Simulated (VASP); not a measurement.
The system is YbAl3.

```
Yb Al
1.0
     4.29210    0.00000    0.00000
     0.00000    4.29210    0.00000
     0.00000    0.00000    4.29210
Yb Al
1 3
Direct
  0.00000 0.00000 0.00000
  0.50000 0.00000 0.50000
  0.50000 0.50000 0.00000
  0.00000 0.50000 0.50000
```

The cell comes from a database or a generator and needn't be the stable form of this composition.

| Property | Result |
| --- | --- |
| Program | VASP 6.6.1 |
| Task | relaxation of cell and atoms |
| Functional | PBEsol |
| Dispersion | D4 |
| Potentials or basis | VASP PAW PBE potentials, release 64 (Yb, Al) |
| Cutoff | 600 eV |
| k mesh | 6 × 6 × 6 |
| Occupations | fermi-dirac, width 0.05 eV |
| Spin | collinear spin, ferromagnetic start |
| Starting moments | [1.0, 0.0, 0.0, 0.0] μB |

At the start: pressure -5.9 GPa; volume 19.77 Å³/atom.

Problem. How do energy, volume and symmetry change on relaxing?

Solution. Over 3 steps the energy falls by 40.8 meV/atom and the volume is 17.87 Å³/atom (-9.6 %); space group Pm-3m (No. 221, to 0.05 Å); moment 0.00 μB per cell.

The path:
```tsv
step	energy change (eV)	largest force (eV/Å)	pressure (GPa)	volume (Å³)
1	0.0000	0.0000	-5.90	79.07
2	-0.1621	0.0000	0.59	71.03
3	-0.1632	0.0000	-0.03	71.49
```

Final structure:
```
Yb Al
1.0
     4.15035    0.00000    0.00000
     0.00000    4.15035    0.00000
     0.00000    0.00000    4.15035
Yb Al
1 3
Direct
  0.00000 0.00000 0.00000
  0.50000 0.00000 0.50000
  0.50000 0.50000 0.00000
  0.00000 0.50000 0.50000
```

Caveat: the PAW data sets were made with another functional, which shifts forces and pressure a little; without U or exact exchange the f levels are misplaced, which can shift volumes; pairwise dispersion overbinds metals, which lowers pressure and volume.

The PBEsol+D4 cell relaxation behind this (4 atoms in its input) took 4.7 min of wall time on one MPI rank of Intel Xeon 6975P-C (Granite Rapids). The command was `mpirun -np 1 vasp_std > vasp.out`. The host was shared, so the time is rough.
